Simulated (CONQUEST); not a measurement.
# SiO2 (Cristobalite) (P1) in CONQUEST: convergence with k mesh

Aim: find how far k mesh must go before the results for SiO2 (Cristobalite) settle, at LDA. This setting moves, with any that are tied to it; all else stays.

Program: CONQUEST 1.3. These are calculated values, not measurements. Logs are shortened: lines on timing, memory, paths and dates and some standing lists are left out, and cuts for length are marked.

## (1) The cell of the first run

The typed cell holds 12 atoms: a = 4.982 Å, b = 4.982 Å, c = 6.963 Å, α = 90.00°, β = 90.00°, γ = 90.00°.

The cell isn't the ideal one: atoms moved at random.

## (2) With k mesh 1 × 1 × 1

Input file Conquest_input:

```
IO.Title SiO2
IO.Coordinates coords.dat
IO.FractionalAtomicCoords T
IO.Iprint 2
IO.Iprint_init 1
General.NumberOfSpecies 2
General.PseudopotentialType hamann
AtomMove.TypeOfRun static
AtomMove.FullStress T
Grid.GridCutoff 150
DM.SolutionMethod diagon
Diag.MPMesh T
Diag.GammaCentred T
Diag.MPMeshX 1
Diag.MPMeshY 1
Diag.MPMeshZ 1
Diag.kT 0.00183747
minE.SCTolerance 1e-6
SC.MaxIters 100
IO.AtomChargeOutput T
%block ChemicalSpeciesLabel
1 28.090 Si
2 16.000 O
%endblock
```

Input file coords.dat:

```
    9.4146155529     0.0000000000     0.0000000000
    0.0000000000     9.4146155529     0.0000000000
    0.0000000000     0.0000000000    13.1581630058
12
  0.2004720000   0.8004190000   0.2527610000 1 T T T
  0.7055740000   0.6939490000   0.4987940000 1 T T T
  0.8013960000   0.2116870000   0.7520340000 1 T T T
  0.2912250000   0.2988170000   0.0017400000 1 T T T
  0.2357390000   0.0989780000   0.1741370000 2 T T T
  0.6128330000   0.2689880000   0.9368020000 2 T T T
  0.7596380000   0.9046190000   0.6836820000 2 T T T
  0.3952230000   0.7354510000   0.4275440000 2 T T T
  0.2614360000   0.6039350000   0.0752320000 2 T T T
  0.8998430000   0.7634750000   0.3219930000 2 T T T
  0.7331660000   0.3935460000   0.5815740000 2 T T T
  0.1134980000   0.2435870000   0.8220000000 2 T T T
```

Potentials or basis: PseudoDojo NC LDA, DZP, grid cutoff 150 Ha.

On the command line:

```bash
$ OMP_NUM_THREADS=1 Conquest
```

Run time: 36 s. Hardware: 1 thread of AMD EPYC 9B45 (Zen 5), shared host; peak memory 1.6 GiB.

What came out:

* Free energy: -4067.2444 eV
* Pressure: 2.3 GPa
* Largest force: 4.575 eV/Å
* Band gap on the k mesh: 5.61 eV, direct
* Mulliken charges: Si +0.67, +0.82, +0.69, +0.70; O -0.33, -0.42, -0.37, -0.36, -0.34, -0.30, -0.35 e

## (3) With k mesh 2 × 2 × 1

Conquest_input: that of step 2 with these lines changed.

```diff
@@ -13,4 +13,4 @@
 Diag.GammaCentred T
-Diag.MPMeshX 1
-Diag.MPMeshY 1
+Diag.MPMeshX 2
+Diag.MPMeshY 2
 Diag.MPMeshZ 1
```

coords.dat is that of step 2.

Potentials or basis: PseudoDojo NC LDA, DZP, grid cutoff 150 Ha.

On the command line:

```bash
$ OMP_NUM_THREADS=1 Conquest
```

Run time: 39 s. Hardware: 1 thread of AMD EPYC 9B45 (Zen 5), shared host; peak memory 1.6 GiB.

What came out:

- Free energy: -4068.8882 eV
- Pressure: 1.8 GPa
- Largest force: 3.828 eV/Å
- Band gap on the k mesh: 5.69 eV, direct
- Mulliken charges: Si +0.63, +0.77, +0.64, +0.65; O -0.31, -0.40, -0.39, -0.34, -0.33, -0.32, -0.28 e

## (4) With k mesh 2 × 2 × 2

Conquest_input: that of step 3 with these lines changed.

```diff
@@ -15,3 +15,3 @@
 Diag.MPMeshY 2
-Diag.MPMeshZ 1
+Diag.MPMeshZ 2
 Diag.kT 0.00183747
```

coords.dat is that of step 3.

On the command line:

```bash
$ OMP_NUM_THREADS=1 Conquest
```

Wall time 42 s (1 thread of AMD EPYC 9B45 (Zen 5), shared host); peak memory 1.6 GiB.

Results:

* Free energy: -4068.9055 eV
* Pressure: 1.9 GPa
* Largest force: 3.834 eV/Å
* Band gap on the k mesh: 5.69 eV, direct
* Mulliken charges: Si +0.63, +0.78, +0.65, +0.66; O -0.31, -0.40, -0.39, -0.35, -0.34, -0.32, -0.28, -0.33 e

## (5) With k mesh 3 × 3 × 2

Conquest_input: that of step 4 with these lines changed.

```diff
@@ -13,4 +13,4 @@
 Diag.GammaCentred T
-Diag.MPMeshX 2
-Diag.MPMeshY 2
+Diag.MPMeshX 3
+Diag.MPMeshY 3
 Diag.MPMeshZ 2
```

coords.dat is that of step 4.

On the command line:

```bash
$ OMP_NUM_THREADS=1 Conquest
```

It took 45 s on 1 thread of AMD EPYC 9B45 (Zen 5), shared host; peak memory 1.6 GiB.

What came out:

```yaml
Free_energy: -4068.9220 eV
Pressure: 1.9 GPa
Largest_force: 3.826 eV/Å
Band_gap_on_the_k_mesh: 5.69 eV, direct
Mulliken_charges: Si +0.63, +0.78, +0.65, +0.66; O -0.31, -0.40, -0.39, -0.35, -0.33, -0.32, -0.28 e
```

## (6) With k mesh 3 × 3 × 3

Conquest_input: that of step 5 with these lines changed.

```diff
@@ -15,3 +15,3 @@
 Diag.MPMeshY 3
-Diag.MPMeshZ 2
+Diag.MPMeshZ 3
 Diag.kT 0.00183747
```

coords.dat is that of step 5.

Potentials or basis: PseudoDojo NC LDA, DZP, grid cutoff 150 Ha.

On the command line:

```bash
$ OMP_NUM_THREADS=1 Conquest
```

It took 44 s on 1 thread of AMD EPYC 9B45 (Zen 5), shared host; peak memory 1.6 GiB.

The run converged. Its results:

| Property | Result |
| --- | --- |
| Free energy | -4068.9220 eV |
| Pressure | 1.9 GPa |
| Largest force | 3.826 eV/Å |
| Band gap on the k mesh | 5.69 eV, direct |
| Mulliken charges | Si +0.63, +0.78, +0.65, +0.66; O -0.31, -0.40, -0.39, -0.35, -0.33, -0.32, -0.28 e |

## (7) With k mesh 4 × 4 × 3

Conquest_input: that of step 6 with these lines changed.

```diff
@@ -13,4 +13,4 @@
 Diag.GammaCentred T
-Diag.MPMeshX 3
-Diag.MPMeshY 3
+Diag.MPMeshX 4
+Diag.MPMeshY 4
 Diag.MPMeshZ 3
```

coords.dat is that of step 6.

On the command line:

```bash
$ OMP_NUM_THREADS=1 Conquest
```

Run time: 57 s. Hardware: 1 thread of AMD EPYC 9B45 (Zen 5), shared host; peak memory 1.6 GiB.

It converged, with:

* Free energy: -4068.9227 eV
* Pressure: 1.9 GPa
* Largest force: 3.826 eV/Å
* Band gap on the k mesh: 5.69 eV, direct
* Mulliken charges: Si +0.63, +0.78, +0.65, +0.66; O -0.31, -0.40, -0.39, -0.35, -0.33, -0.32, -0.28 e

## (8) With k mesh 5 × 5 × 4

Conquest_input: that of step 7 with these lines changed.

```diff
@@ -13,5 +13,5 @@
 Diag.GammaCentred T
-Diag.MPMeshX 4
-Diag.MPMeshY 4
-Diag.MPMeshZ 3
+Diag.MPMeshX 5
+Diag.MPMeshY 5
+Diag.MPMeshZ 4
 Diag.kT 0.00183747
```

coords.dat is that of step 7.

On the command line:

```bash
$ OMP_NUM_THREADS=1 Conquest
```

It took 73 s on 1 thread of AMD EPYC 9B45 (Zen 5), shared host; peak memory 1.6 GiB.

Results (log left out):

```yaml
Free_energy: -4068.9227 eV
Pressure: 1.9 GPa
Largest_force: 3.826 eV/Å
Band_gap_on_the_k_mesh: 5.69 eV, direct
Mulliken_charges: Si +0.63, +0.78, +0.65, +0.66; O -0.31, -0.40, -0.39, -0.35, -0.33, -0.32, -0.28 e
```

## (9) With k mesh 6 × 6 × 4

Conquest_input: that of step 8 with these lines changed.

```diff
@@ -13,4 +13,4 @@
 Diag.GammaCentred T
-Diag.MPMeshX 5
-Diag.MPMeshY 5
+Diag.MPMeshX 6
+Diag.MPMeshY 6
 Diag.MPMeshZ 4
```

coords.dat is that of step 8.

Potentials or basis: PseudoDojo NC LDA, DZP, grid cutoff 150 Ha.

On the command line:

```bash
$ OMP_NUM_THREADS=1 Conquest
```

Run time: 97 s. Hardware: 1 thread of AMD EPYC 9B45 (Zen 5), shared host; peak memory 1.6 GiB.

The run converged. Its results:

| Quantity | Value |
| --- | --- |
| Free energy | -4068.9227 eV |
| Pressure | 1.9 GPa |
| Largest force | 3.826 eV/Å |
| Band gap on the k mesh | 5.69 eV, direct |
| Mulliken charges | Si +0.63, +0.78, +0.65, +0.66; O -0.31, -0.40, -0.39, -0.35, -0.33, -0.32, -0.28 e |

## (10) With k mesh 7 × 7 × 5

Conquest_input: that of step 9 with these lines changed.

```diff
@@ -13,5 +13,5 @@
 Diag.GammaCentred T
-Diag.MPMeshX 6
-Diag.MPMeshY 6
-Diag.MPMeshZ 4
+Diag.MPMeshX 7
+Diag.MPMeshY 7
+Diag.MPMeshZ 5
 Diag.kT 0.00183747
```

coords.dat is that of step 9.

On the command line:

```bash
$ OMP_NUM_THREADS=1 Conquest
```

Run time: 1.8 min. Hardware: 1 thread of AMD EPYC 9B45 (Zen 5), shared host; peak memory 1.6 GiB.

The run converged. Its results:

| Property | Result |
| --- | --- |
| Free energy | -4068.9227 eV |
| Pressure | 1.9 GPa |
| Largest force | 3.826 eV/Å |
| Band gap on the k mesh | 5.69 eV, direct |
| Mulliken charges | Si +0.63, +0.78, +0.65, +0.66; O -0.31, -0.40, -0.39, -0.35, -0.33, -0.32, -0.28 e |

## (11) With k mesh 8 × 8 × 6

Conquest_input: that of step 10 with these lines changed.

```diff
@@ -13,5 +13,5 @@
 Diag.GammaCentred T
-Diag.MPMeshX 7
-Diag.MPMeshY 7
-Diag.MPMeshZ 5
+Diag.MPMeshX 8
+Diag.MPMeshY 8
+Diag.MPMeshZ 6
 Diag.kT 0.00183747
```

coords.dat is that of step 10.

Potentials or basis: PseudoDojo NC LDA, DZP, grid cutoff 150 Ha.

On the command line:

```bash
$ OMP_NUM_THREADS=1 Conquest
```

The program printed:

```text
Simulation cell dimensions:     9.4146 a0 x     9.4146 a0 x    13.1582 a0

      Atomic coordinates (a0)
         Atom         X         Y         Z  Species
            1    1.8874    7.5356    3.3259        1
            2    6.6427    6.5333    6.5632        1
            3    7.5448    1.9930    9.8954        1
            4    2.7418    2.8132    0.0229        1
            5    2.2194    0.9318    2.2913        2
            6    5.7696    2.5324   12.3266        2
            7    7.1517    8.5166    8.9960        2
            8    3.7209    6.9240    5.6257        2
            9    2.4613    5.6858    0.9899        2
           10    8.4717    7.1878    4.2368        2
           11    6.9025    3.7051    7.6524        2
           12    1.0685    2.2933   10.8160        2

         Monkhorst-Pack mesh:   8 x   8 x   6 gamma-centred
        This calculation includes non-local pseudopotentials,
         with a maximum core radius of      7.64873008

    Job title: SiO2
    Job to be run: static calculation

[... 5 lines left out ...]
      Using Fermi-Dirac smearing

    Integration grid size:     60 x   60 x   80

    Integration grid spacing:  0.157 a0 x 0.157 a0 x 0.164 a0

    Number of species:  2
    --------------------------------------------------------
    |   #  mass (au)  Charge (e)  SF Rad (a0)  NSF  Label  |
    --------------------------------------------------------
    |   1     28.090       4.000        7.895   13  Si     |
    |   2     16.000       6.000        5.099   13  O      |
    --------------------------------------------------------
          SCF tolerance:                 0.00000100
          SCF iterations:               100

    LibXC version:  6. 2. 2
    Using the LDA functional Slater exchange
    Using the LDA functional Perdew & Wang

           radial cut-off to be used is taken to be max PAO cut-off radius for this species:    7.648730

           greatest ang. mom. for making density from PAOs:  2

           radial cut-off to be used is taken to be max PAO cut-off radius for this species:    4.856058

           greatest ang. mom. for making density from PAOs:  2
    Minimum blocs/proc is     4500. Maximum blocs/proc is     4500
    set_atom_dens: In set_atomic_density, electrons :      64.000000000000
 matrix_size & matrix_size_padH =          156         156

    Screened ion int: energy:    -111.784809510621 Ha

    new_SC_potl: Starting.  Tolerance:  0.10000E-05

    PulayMixSC: Starting Pulay mixing, A_up =  0.500 A_dn =  0.500
    PulayMixSC: Spin non-polarised calculation.
          Harris-Foulkes Energy            :      -149.907214746052944 Ha
          (TS=0 as O(N) or entropic contribution is negligible)
          DFT Total Energy                 :      -148.984665706294948 Ha
          Total number of electrons        :        63.999999999998913
    PulayMixSC: Pulay iteration     1 residual:              0.81328E-02
          Harris-Foulkes Energy            :      -149.564537411284391 Ha
          (TS=0 as O(N) or entropic contribution is negligible)
          DFT Total Energy                 :      -149.480266755738683 Ha
          Total number of electrons        :        64.000011158006558
    PulayMixSC: Pulay iteration     2 residual:              0.33496E-02
          Harris-Foulkes Energy            :      -149.531950134077306 Ha
          (TS=0 as O(N) or entropic contribution is negligible)
          DFT Total Energy                 :      -149.530011559554680 Ha
          Total number of electrons        :        64.000020040037867
    PulayMixSC: Pulay iteration     3 residual:              0.96384E-03
          Harris-Foulkes Energy            :      -149.530333327736116 Ha
          (TS=0 as O(N) or entropic contribution is negligible)
          DFT Total Energy                 :      -149.529765148147675 Ha
          Total number of electrons        :        64.000031740634753
    PulayMixSC: Pulay iteration     4 residual:              0.19325E-03
          Harris-Foulkes Energy            :      -149.530157132321563 Ha
          (TS=0 as O(N) or entropic contribution is negligible)
          DFT Total Energy                 :      -149.530144925210834 Ha
          Total number of electrons        :        64.000032226174000
    PulayMixSC: Pulay iteration     5 residual:              0.31047E-04
          Harris-Foulkes Energy            :      -149.530151224357695 Ha
          (TS=0 as O(N) or entropic contribution is negligible)
          DFT Total Energy                 :      -149.530150025550313 Ha
          Total number of electrons        :        64.000032215672249
    PulayMixSC: Pulay iteration     6 residual:              0.98669E-05
          Harris-Foulkes Energy            :      -149.530150751414396 Ha
          (TS=0 as O(N) or entropic contribution is negligible)
          DFT Total Energy                 :      -149.530150698895227 Ha
          Total number of electrons        :        64.000032307721384
    PulayMixSC: Pulay iteration     7 residual:              0.21190E-05
          Harris-Foulkes Energy            :      -149.530150736796145 Ha
          (TS=0 as O(N) or entropic contribution is negligible)
          DFT Total Energy                 :      -149.530150723647637 Ha
          Total number of electrons        :        64.000032320526884
    PulayMixSC: Pulay iteration     8 residual:              0.10604E-05
          Harris-Foulkes Energy            :      -149.530150732397800 Ha
          (TS=0 as O(N) or entropic contribution is negligible)
          DFT Total Energy                 :      -149.530150732260950 Ha
          Total number of electrons        :        64.000032330416786
    PulayMixSC: Pulay iteration     9 residual:              0.20885E-06
    PulayMixSC: Reached SCF tolerance of  0.20885E-06 after      9 iterations
      | Number of electrons      =        64.000032
      |* band energy as 2Tr[K.H] =       -37.319985864780605 Ha
      |  screened ion-ion energy =      -111.784809510621457 Ha
      |  Ha correction           =        -5.143725441508598 Ha
      |  XC correction           =         4.718367242191604 Ha
      |* Harris-Foulkes energy   =      -149.530150732397800 Ha
      |* DFT total energy        =      -149.530150732260950 Ha
      |  estimated accuracy      =        -0.000000000136851 Ha

    force: Forces on atoms (Ha/a0)
    force:  Atom   X              Y              Z
    force:     1   0.0142286983  -0.0070107965  -0.0178209594
    force:     2  -0.0126508434   0.0377123399   0.0287340273
    force:     3   0.0089346634  -0.0458728822   0.0578859671
    force:     4   0.0541639941   0.0155885113   0.0055706610
    force:     5  -0.0032878143   0.0033069993   0.0179467814
    force:     6  -0.0162204819   0.0020472575   0.0072962064
    force:     7  -0.0023842031  -0.0296010291  -0.0245367186
    force:     8   0.0200810117  -0.0050950174   0.0201178632
    force:     9  -0.0017800718  -0.0008839102  -0.0058687463
    force:    10  -0.0235122221  -0.0054571744   0.0054665143
    force:    11  -0.0096124944   0.0413211016  -0.0578981759
    force:    12  -0.0282928523  -0.0057937603  -0.0370489524

    force: Maximum force :        0.05789818(Ha/a0) on atom        11 in z direction
    force: Force Residual:        0.04350446 Ha/a0
    force: Total stress:          0.84005112     0.19790144    -1.54997545 GPa
                             0.19790144    -2.10941115     4.22555902
                            -1.54997545     4.22555902    -4.53450890
    force: Average pressure:      1.93462298 GPa

    force: Finished force
    get_E_and_F: Change in energy during last step of electronic optimisation:  0.43983E-08

    BIBLIOGRAPHY: Please consider citing the following references in the conquest.bib file

    CONQUEST:         Bowler2002pt, Miyazaki2004, Nakata2020
    Basis:            Bowler2019
    DM:               Bowler:2006xr
    Pseudopotentials: Hamann2013, Bowler2019
    XC references from LibXC:
      P. A. M. Dirac.,  Math. Proc. Cambridge Philos. Soc. 26, 376 (1930)
```

Wall time 3.1 min (1 thread of AMD EPYC 9B45 (Zen 5), shared host); peak memory 1.6 GiB.

Results:

| Property | Result |
| --- | --- |
| Free energy | -4068.9227 eV |
| Pressure | 1.9 GPa |
| Largest force | 3.826 eV/Å |
| Band gap on the k mesh | 5.69 eV, direct |
| Mulliken charges | Si +0.63, +0.78, +0.65, +0.66; O -0.31, -0.40, -0.39, -0.35, -0.33, -0.32, -0.28 e |

## (12) Result

```csv
k mesh,"energy less the tightest run, at zero smearing (meV/atom)",pressure (GPa),largest force (eV/Å),gap on the mesh (eV),SCF cycles,CPU time (s),peak memory (GiB)
1 × 1 × 1,139.86,2.30,4.575,5.607,8,36,1.6
2 × 2 × 1,2.87,1.80,3.828,5.690,9,39,1.6
2 × 2 × 2,1.43,1.89,3.834,5.692,9,42,1.6
3 × 3 × 2,0.05,1.93,3.826,5.693,9,45,1.6
3 × 3 × 3,0.06,1.93,3.826,5.693,9,44,1.6
4 × 4 × 3,0.00,1.93,3.826,5.694,9,57,1.6
5 × 5 × 4,0.00,1.93,3.826,5.694,9,73,1.6
6 × 6 × 4,0.00,1.93,3.826,5.694,9,97,1.6
7 × 7 × 5,0.00,1.93,3.826,5.694,9,110,1.6
8 × 8 × 6,0.00,1.93,3.826,5.694,9,180,1.6
```

Against the tightest run, the energy stays within 1 meV/atom from 3 × 3 × 2 on; the pressure stays within 0.1 GPa from 2 × 2 × 2 on; the largest force stays within 0.005 eV/Å from 3 × 3 × 2 on; the gap on the mesh stays within 0.01 eV from 2 × 2 × 1 on. Meshes of other sizes hit other points, so gaps and Fermi surfaces needn't settle smoothly. The tightest run that finished is the yardstick and may itself not be fully converged.

Caveats: the cell was measured hot, at 340 K; the basis of atomic orbitals isn't converged, which shifts pressures, moduli and gaps.
